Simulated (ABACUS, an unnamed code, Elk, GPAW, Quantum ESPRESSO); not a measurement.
The equilibrium volume of Pb

**What was measured.** The equilibrium volume of Pb (Lead) (Fm-3m) is reported as 30.32 Å³/atom at 298.15 K (COD entry, doi:10.1063/1.1698520). The runs below try to reproduce it.

It takes space group Fm-3m (No. 225, cubic). The conventional cell has a = 4.950 Å, b = 4.950 Å, c = 4.950 Å, α = 90.00°, β = 90.00°, γ = 90.00°. Pb (site symmetry m-3m) has 12 Pb at 3.50 Å as nearest neighbours.

```tsv
rung	level	program and potentials	cutoff (eV)	k mesh	smearing	task	core time	chip	equilibrium volume (Å³/atom)	miss	notes
GGA + dispersion	PBE+D4	unnamed code, all-electron LAPW, scalar-relativistic	-	9 × 9 × 9	fermi-dirac 0.05	relaxation of cell and atoms	5.5 s	Intel Xeon Platinum 8375C Ice Lake	30.39	+0.2 %	-
GGA + dispersion	BLYP+D3(BJ)	unnamed code, all-electron LAPW, scalar-relativistic	-	9 × 9 × 9	fermi-dirac 0.05	relaxation of cell and atoms	5.5 s	Intel Xeon Platinum 8488C Sapphire Rapids	30.72	+1.3 %	-
GGA + dispersion	revPBE+D4	unnamed code, all-electron LAPW, scalar-relativistic	-	9 × 9 × 9	fermi-dirac 0.05	relaxation of cell and atoms	7.9 s	Arm Neoverse V1	30.56	+0.8 %	-
GGA + dispersion	PBEsol+D3(zero damping)	Quantum ESPRESSO, GBRV 1.5 PBEsol	612	9 × 9 × 9	fermi-dirac 0.05	relaxation of cell and atoms	-	Arm Neoverse V1	29.13	-3.9 %	-
GGA + dispersion	PBE+D3(zero damping)	GPAW, GPAW PAW data sets (gpaw-data 1.2.1)	600	9 × 9 × 9	fermi-dirac 0.05	equation of state	-	Arm Neoverse V2	30.59	+0.9 %	-
GGA + dispersion	revPBE+D3(BJ)	GPAW, the program's PAW data sets (release 1.2.1) made for this functional	600	9 × 9 × 9	fermi-dirac 0.05	equation of state	-	Arm Neoverse V2	29.78	-1.8 %	-
GGA + dispersion	BLYP+D4	GPAW, PAW data sets generated for this functional	600	9 × 9 × 9	fermi-dirac 0.05	equation of state	-	Arm Neoverse V2	31.41	+3.6 %	-
GGA + dispersion	PBE+D3(BJ)	Quantum ESPRESSO, PseudoDojo 0.4.1 SR PBE standard	762	9 × 9 × 9	fermi-dirac 0.05	equation of state	-	Arm Neoverse V1	30.51	+0.6 %	-
GGA	PBE	GPAW, GPAW PAW data sets (gpaw-data 1.2.1)	600	9 × 9 × 9	fermi-dirac 0.05	equation of state	-	Arm Neoverse V1	31.69	+4.5 %	-
GGA	SOGGA	GPAW, PAW data sets generated for this functional	600	9 × 9 × 9	fermi-dirac 0.05	equation of state	-	Arm Neoverse V1	29.72	-2.0 %	-
GGA	AM05	ABACUS, unnamed-code NC PBE, plane waves	857	7 × 7 × 7	fermi-dirac 0.05	equation of state	-	Intel Xeon Platinum 8488C Sapphire Rapids	30.62	+1.0 %	potentials made for PBE; fit through 4 volumes
LDA	LDA	Elk, all-electron APW+lo, large basis	-	9 × 9 × 9	fermi-dirac 0.05	equation of state	-	Arm Neoverse V2	29.02	-4.3 %	-
```

Times are single runs on shared hosts and different chips, so they are rough; meshes, cutoffs and the tasks' sizes weigh on the time. All rows: no spin polarisation. Smearing widths are in eV. For a metal such meshes aren't converged. Meshes differ between rows, which moves values too. Meshes are those of the run's cell of 1 atom unless a note names another. Relaxations start from the cell shown or near it and stop with a little pressure left. Misses use the values as printed. Runs on faulty files, with rough fits or with known faults for this quantity aren't shown. No row holds spin-orbit coupling.

By rung: LDA 29.02; GGA + dispersion 29.13 to 31.41; GGA 29.72 to 31.69 (Å³/atom). Measured: 30.32 Å³/atom at 298.15 K (COD entry, doi:10.1063/1.1698520). Closest is PBE+D4 (+0.2 %), and PBE misses by +4.5 % on plain settings. The runs are for a static lattice, while measurements hold temperature and zero-point motion.

LDA gives the smallest cell and plain PBE the largest, the usual pattern of overbinding and underbinding in a heavy, soft metal. PBE's stronger gradient enhancement favours the inhomogeneous density of separated atoms and so weakens cohesion. SOGGA, whose enhancement is gentler, gives a smaller volume than PBE.

The cleanest test of dispersion is the GPAW pair, where adding D3(zero damping) to PBE shrinks the volume from 31.69 to 30.59 Å³/atom. This may reflect real attraction between polarisable Pb cores, or the pairwise term may simply offset PBE's underbinding. Conduction electrons screen such attraction in a metal, so good agreement doesn't validate the atom-pair picture. Nor does dispersion guarantee a good volume: PBEsol+D3(zero damping) falls well short of experiment, probably because PBEsol already favours compact solids, while BLYP+D4 remains too large.

The results therefore support a contraction of PBE by dispersion, but not a general ranking of the corrections. Agreement in volume alone also says nothing about whether the stiffness or cohesive energy is right.

Quantum ESPRESSO was version 7.5.
